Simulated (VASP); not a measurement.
# GaSb (P1) in VASP: convergence with ENCUT

Aim: find how far ENCUT must go before the results for GaSb settle, at PBE. This setting moves, with any that are tied to it; all else stays.

Program: VASP 6.6.1. These are calculated values, not measurements. Logs are shortened: lines on timing, memory, paths and dates and some standing lists are left out, and cuts for length are marked.

## 1. The cell of the first run

The typed cell holds 2 atoms: a = 4.326 Å, b = 4.326 Å, c = 4.326 Å, α = 60.00°, β = 60.00°, γ = 60.00°.

The cell isn't the ideal one: atoms moved at random, drawn with an rms of 0.02 Å.

## 2. With ENCUT 200 eV

The input, INCAR:

```
ALGO = Fast
EDIFF = 1E-6
ENCUT = 200
GGA = PE
ISIF = 2
ISMEAR = 0
LASPH = True
LCHARG = False
LREAL = False
LWAVE = False
NELM = 60
PREC = Accurate
SIGMA = 0.02
```

The input, KPOINTS:

```
k-points
0
Gamma
  6 6 6
```

The input, POSCAR:

```
GaSb
1.0
    0.0000000000      3.0590000000      3.0590000000
    3.0590000000      0.0000000000      3.0590000000
    3.0590000000      3.0590000000      0.0000000000
Sb Ga
1 1
Direct
    0.7535130000      0.7459370000      0.7504090000
    0.0001660000      0.0017710000     -0.0016480000
```

Potentials or basis: VASP PAW PBE potentials, release 64 (Sb, Ga).

Run with:

```console
$ cat potpaw_PBE.64/Sb/POTCAR potpaw_PBE.64/Ga/POTCAR > POTCAR
$ mpirun -np 1 vasp_std > vasp.out
```

OUTCAR:

```text
EDIFF = 1E-6
   ENCUT = 200
   GGA = PE
   ISIF = 2
   ISMEAR = 0
   LASPH = True
   LREAL = False
   NELM = 60
   PREC = Accurate

 Found    112 irreducible k-points:

 Following reciprocal coordinates:
            Coordinates               Weight
  0.000000  0.000000  0.000000      1.000000
  0.166667  0.000000  0.000000      2.000000
  0.000000  0.166667  0.000000      2.000000
  0.000000  0.000000  0.166667      2.000000
  0.166667  0.166667  0.166667      2.000000
  0.333333  0.000000  0.000000      2.000000
   k-points           NKPTS =    112   k-points in BZ     NKDIM =    112   number of bands    NBANDS=      8
   number of dos      NEDOS =    301   number of ions     NIONS =      2
   total plane-waves  NPLWV =   8000
   dimension x,y,z NGX =    20 NGY =   20 NGZ =   20
   dimension x,y,z NGXF=    40 NGYF=   40 NGZF=   40
   ions per type =               1   1
   NGX,Y,Z   is equivalent  to a cutoff of   7.69,  7.69,  7.69 a.u.
   NGXF,Y,Z  is equivalent  to a cutoff of  15.37, 15.37, 15.37 a.u.
 SYSTEM =  unknown system
   PREC   = accura    normal or accurate (medium, high low for compatibility)
   ISTART =      0    job   : 0-new  1-cont  2-samecut
   ICHARG =      2    charge: 1-file 2-atom 10-const
   ISPIN  =      1    spin polarized calculation?
   LNONCOLLINEAR =      F non collinear calculations
   LSORBIT =      F    spin-orbit coupling
   LASPH  =      T    aspherical Exc in radial PAW
   ENCUT  =  200.0 eV  14.70 Ry    3.83 a.u.   4.99  4.99  4.99*2*pi/ulx,y,z
   NELM   =     60;   NELMIN=  2; NELMDL= -5     # of ELM steps
   EDIFF  = 0.1E-05   stopping-criterion for ELM
   LREAL  =      F    real-space projection
   EDIFFG = 0.1E-04   stopping-criterion for IOM
   NSW    =      0    number of steps for IOM
   IBRION =     -1    ionic relax: 0-MD 1-quasi-New 2-CG
   NFREE  =      0    steps in history (QN), initial steepest desc. (CG)
   ISIF   =      2    stress and relaxation
   ISYM   =      2    0-nonsym 1-usesym 2-fastsym
   POTIM  = 0.5000    time-step for ionic-motion
   TEBEG  =    0.0;   TEEND  =   0.0 temperature during run
   PSTRESS=    0.0 pullay stress
   NELECT =       8.0000    total number of electrons
   NUPDOWN=      -1.0000    fix difference up-down
   EMIN   =  10.00;   EMAX   =-10.00  energy-range for DOS
   EFERMI =   0.00;   METHOD = LEGACY
   ISMEAR =     0;   SIGMA  =   0.02  broadening in eV -4-tet -1-fermi 0-gaus
   EFERMI_NEDOS =   21; number of points for ismear=-14 and -15
   IALGO  =     68    algorithm
   IMIX   =      4    mixing-type and parameters
     AMIX     =   0.40;   BMIX     =  1.00
     AMIX_MAG =   1.60;   BMIX_MAG =  1.00
  volume/ion in A,a.u.               =      28.62       193.17
  Fermi-wavevector in a.u.,A,eV,Ry     =   0.849536  1.605391  9.819490  0.721712
  Thomas-Fermi vector in A             =   1.965373
   LORBIT       =      0    0 simple, 1 ext, 2 COOP (PROOUT), +10 PAW based schemes
   GGA     = PE    functional components
   LHFCALC =     F    Hartree Fock is set to
   AEXX    =    0.0000 exact exchange contribution
   IVDW    =     0    specifies the selected vdW correction
   LEPSILON=     F    determine dielectric tensor
   LRPA    =     F    only Hartree local field effects (RPA)
 non-spin polarized calculation
 RMM-DIIS sequential band-by-band and
 Gauss-broadening in eV      SIGMA  =   0.02
  energy-cutoff  :      200.00
  volume of cell :       57.25
 maximum number of plane-waves:       375
   NGX =  9   NGY =  9   NGZ =  9

 number of electron       7.9999994 magnetization

 Free energy of the ion-electron system (eV)
  ---------------------------------------------------
  ext. energy  EPLUGINS =         0.00000000
  ---------------------------------------------------
  free energy    TOTEN  =        -7.32084322 eV

  energy without entropy =       -7.32080056  energy(sigma->0) =       -7.32082189

 E-fermi :   4.0164     XC(G=0):  -8.7662

 val. band max:        3.9974559847   @ k =   0.0000   0.0000   0.0000
 cond. band min:       4.0353759731   @ k =   0.0000   0.0000   0.0000
 fundamental gap:      0.0379199884
 Fermi energy:         4.0164272768

 k-point     1 :       0.0000    0.0000    0.0000
  band No.  band energies     occupation
      1      -7.5168      2.00000
      2       3.8708      2.00000
      3       3.9673      1.99948
      4       3.9975      1.82023
      5       4.0354      0.18029
      6       6.7017      0.00000
      7       6.7238      0.00000
      8       6.7960      0.00000

 k-point     2 :       0.1667    0.0000    0.0000
  band No.  band energies     occupation
      1      -7.2445      2.00000
      2       1.2805      2.00000
      3       3.4887      2.00000
      4       3.5728      2.00000
      5       4.9672      0.00000
      6       7.2446      0.00000
      7       7.3247      0.00000
      8       7.9302      0.00000

 k-point     3 :       0.0000    0.1667    0.0000
  band No.  band energies     occupation
      1      -7.2407      2.00000
      2       1.1990      2.00000
      3       3.5521      2.00000
      4       3.5804      2.00000
      5       5.0268      0.00000
      6       7.2625      0.00000
      7       7.2895      0.00000
      8       7.9129      0.00000

 k-point     4 :       0.0000    0.0000    0.1667
  band No.  band energies     occupation
      1      -7.2439      2.00000
      2       1.2691      2.00000
      3       3.4887      2.00000
      4       3.5828      2.00000
      5       4.9757      0.00000
      6       7.2385      0.00000
      7       7.3282      0.00000
      8       7.9281      0.00000

 k-point     5 :       0.1667    0.1667    0.1667
  band No.  band energies     occupation
      1      -7.2433      2.00000
      2       1.2547      2.00000
      3       3.4926      2.00000
      4       3.5915      2.00000
      5       4.9863      0.00000
      6       7.2347      0.00000
      7       7.3286      0.00000
      8       7.9253      0.00000

 k-point     6 :       0.3333    0.0000    0.0000
  band No.  band energies     occupation
      1      -6.5200      2.00000
      2      -1.1865      2.00000
      3       2.9545      2.00000
      4       3.0378      2.00000
      5       4.5403      0.00000
      6       7.6599      0.00000
      7       7.7730      0.00000
      8      10.4039      0.00000

 [... further k-points ...]
[... 5 lines left out ...]
  --------------------------------------------------------------------------------------
  -------------------------------------------------------------------------------------
  Total        0.9129495      0.9131382      0.9128151     -0.0626646     -0.0906733      0.1280216
  in kB       25.5498824     25.5551632     25.5461211     -1.7537358     -2.5375900      3.5828241
  external PRESSURE =      25.5503889 kB  Pullay stress =       0.0000000 kB

 VOLUME and BASIS-vectors are now :
 -----------------------------------------------------------------------------
  energy-cutoff  :      200.00
  volume of cell :       57.25
      direct lattice vectors                 reciprocal lattice vectors
     0.000000000  3.059000000  3.059000000    -0.163452109  0.163452109  0.163452109
     3.059000000  0.000000000  3.059000000     0.163452109 -0.163452109  0.163452109
     3.059000000  3.059000000  0.000000000     0.163452109  0.163452109 -0.163452109

 POSITION                                       TOTAL-FORCE (eV/Angst)
 -----------------------------------------------------------------------------------
      4.57732      4.60050      4.58682         0.099175     -0.138732      0.069330
      3.05938      3.05447      0.00593        -0.099175      0.138732     -0.069330
 -----------------------------------------------------------------------------------
    total drift:                               -0.000161      0.000166     -0.000013

  FREE ENERGIE OF THE ION-ELECTRON SYSTEM (eV)
  ---------------------------------------------------
  free  energy   TOTEN  =        -7.3208432173 eV

  energy  without entropy=       -7.3208005574  energy(sigma->0) =       -7.32082189
```

Run time: 8.8 s. Hardware: 1 thread of Intel Xeon Platinum 8488C (Sapphire Rapids), shared host; peak memory 0.13 GiB.

Results:

| Property | Result |
| --- | --- |
| Free energy | -7.3208 eV |
| Pressure | 2.6 GPa |
| Largest force | 0.184 eV/Å |
| Band gap on the k mesh | 0.04 eV, direct |

## 3. With ENCUT 250 eV

INCAR: that of step 2 with these lines changed.

```diff
@@ -2,3 +2,3 @@
 EDIFF = 1E-6
-ENCUT = 200
+ENCUT = 250
 GGA = PE
```

KPOINTS is that of step 2.

POSCAR is that of step 2.

Potentials or basis: VASP PAW PBE potentials, release 64 (Sb, Ga).

Run with:

```console
$ cat potpaw_PBE.64/Sb/POTCAR potpaw_PBE.64/Ga/POTCAR > POTCAR
$ mpirun -np 1 vasp_std > vasp.out
```

Wall time 9.6 s (1 thread of Intel Xeon Platinum 8488C (Sapphire Rapids), shared host); peak memory 0.15 GiB.

What came out:

| Property | Result |
| --- | --- |
| Free energy | -7.3235 eV |
| Pressure | 2.6 GPa |
| Largest force | 0.184 eV/Å |
| Band gap on the k mesh | 0.04 eV, direct |

## 4. With ENCUT 300 eV

INCAR: that of step 3 with these lines changed.

```diff
@@ -2,3 +2,3 @@
 EDIFF = 1E-6
-ENCUT = 250
+ENCUT = 300
 GGA = PE
```

KPOINTS is that of step 3.

POSCAR is that of step 3.

Run with:

```console
$ cat potpaw_PBE.64/Sb/POTCAR potpaw_PBE.64/Ga/POTCAR > POTCAR
$ mpirun -np 1 vasp_std > vasp.out
```

Wall time 10 s (1 thread of Intel Xeon Platinum 8488C (Sapphire Rapids), shared host); peak memory 0.16 GiB.

Results:

* Free energy: -7.3240 eV
* Pressure: 2.6 GPa
* Largest force: 0.184 eV/Å
* Band gap on the k mesh: 0.04 eV, direct

## 5. With ENCUT 350 eV

INCAR: that of step 4 with these lines changed.

```diff
@@ -2,3 +2,3 @@
 EDIFF = 1E-6
-ENCUT = 300
+ENCUT = 350
 GGA = PE
```

KPOINTS is that of step 4.

POSCAR is that of step 4.

Run with:

```console
$ cat potpaw_PBE.64/Sb/POTCAR potpaw_PBE.64/Ga/POTCAR > POTCAR
$ mpirun -np 1 vasp_std > vasp.out
```

Wall time 18 s (1 thread of Intel Xeon Platinum 8488C (Sapphire Rapids), shared host); peak memory 0.17 GiB.

Results:

```
Free energy            : -7.3242 eV
Pressure               : 2.6 GPa
Largest force          : 0.184 eV/Å
Band gap on the k mesh : 0.04 eV, direct
```

## 6. With ENCUT 400 eV

INCAR: that of step 5 with these lines changed.

```diff
@@ -2,3 +2,3 @@
 EDIFF = 1E-6
-ENCUT = 350
+ENCUT = 400
 GGA = PE
```

KPOINTS is that of step 5.

POSCAR is that of step 5.

Potentials or basis: VASP PAW PBE potentials, release 64 (Sb, Ga).

Run with:

```console
$ cat potpaw_PBE.64/Sb/POTCAR potpaw_PBE.64/Ga/POTCAR > POTCAR
$ mpirun -np 1 vasp_std > vasp.out
```

Run time: 18 s. Hardware: 1 thread of Intel Xeon Platinum 8488C (Sapphire Rapids), shared host; peak memory 0.18 GiB.

Results:

- Free energy: -7.3244 eV
- Pressure: 2.6 GPa
- Largest force: 0.184 eV/Å
- Band gap on the k mesh: 0.04 eV, direct

## 7. With ENCUT 450 eV

INCAR: that of step 6 with these lines changed.

```diff
@@ -2,3 +2,3 @@
 EDIFF = 1E-6
-ENCUT = 400
+ENCUT = 450
 GGA = PE
```

KPOINTS is that of step 6.

POSCAR is that of step 6.

Run with:

```console
$ cat potpaw_PBE.64/Sb/POTCAR potpaw_PBE.64/Ga/POTCAR > POTCAR
$ mpirun -np 1 vasp_std > vasp.out
```

It took 24 s on 1 thread of Intel Xeon Platinum 8488C (Sapphire Rapids), shared host; peak memory 0.2 GiB.

Results:

* Free energy: -7.3246 eV
* Pressure: 2.6 GPa
* Largest force: 0.184 eV/Å
* Band gap on the k mesh: 0.04 eV, direct

## 8. With ENCUT 500 eV

INCAR: that of step 7 with these lines changed.

```diff
@@ -2,3 +2,3 @@
 EDIFF = 1E-6
-ENCUT = 450
+ENCUT = 500
 GGA = PE
```

KPOINTS is that of step 7.

POSCAR is that of step 7.

Run with:

```console
$ cat potpaw_PBE.64/Sb/POTCAR potpaw_PBE.64/Ga/POTCAR > POTCAR
$ mpirun -np 1 vasp_std > vasp.out
```

It took 19 s on 1 thread of Intel Xeon Platinum 8488C (Sapphire Rapids), shared host; peak memory 0.22 GiB.

Results:

| Quantity | Value |
| --- | --- |
| Free energy | -7.3246 eV |
| Pressure | 2.6 GPa |
| Largest force | 0.184 eV/Å |
| Band gap on the k mesh | 0.04 eV, direct |

## 9. With ENCUT 600 eV

INCAR: that of step 8 with these lines changed.

```diff
@@ -2,3 +2,3 @@
 EDIFF = 1E-6
-ENCUT = 500
+ENCUT = 600
 GGA = PE
```

KPOINTS is that of step 8.

POSCAR is that of step 8.

Potentials or basis: VASP PAW PBE potentials, release 64 (Sb, Ga).

Run with:

```console
$ cat potpaw_PBE.64/Sb/POTCAR potpaw_PBE.64/Ga/POTCAR > POTCAR
$ mpirun -np 1 vasp_std > vasp.out
```

It took 31 s on 1 thread of Intel Xeon Platinum 8488C (Sapphire Rapids), shared host; peak memory 0.27 GiB.

Results:

| Property | Result |
| --- | --- |
| Free energy | -7.3247 eV |
| Pressure | 2.6 GPa |
| Largest force | 0.184 eV/Å |
| Band gap on the k mesh | 0.04 eV, direct |

## 10. With ENCUT 800 eV

INCAR: that of step 9 with these lines changed.

```diff
@@ -2,3 +2,3 @@
 EDIFF = 1E-6
-ENCUT = 600
+ENCUT = 800
 GGA = PE
```

KPOINTS is that of step 9.

POSCAR is that of step 9.

Run with:

```console
$ cat potpaw_PBE.64/Sb/POTCAR potpaw_PBE.64/Ga/POTCAR > POTCAR
$ mpirun -np 1 vasp_std > vasp.out
```

Run time: 49 s. Hardware: 1 thread of Intel Xeon Platinum 8488C (Sapphire Rapids), shared host; peak memory 0.34 GiB.

Results (log left out):

```
Free energy            : -7.3247 eV
Pressure               : 2.6 GPa
Largest force          : 0.184 eV/Å
Band gap on the k mesh : 0.04 eV, direct
```

## 11. Summary

```csv
ENCUT,"energy less the tightest run, at zero smearing (meV/atom)",SCF cycles,CPU time (s),peak memory (GiB)
200 eV,1.95,12,7.1,0.13
250 eV,0.62,12,8,0.15
300 eV,0.36,12,8.4,0.16
350 eV,0.28,12,16,0.17
400 eV,0.17,12,16,0.18
450 eV,0.09,12,22,0.2
500 eV,0.07,12,18,0.22
600 eV,0.04,12,29,0.27
800 eV,0.00,12,47,0.34
```

Against the tightest run, the energy stays within 1 meV/atom from 250 eV on. The tightest run that finished is the yardstick and may itself not be fully converged.

Caveats: spin-orbit coupling is left out, which moves the levels of the heavy elements.
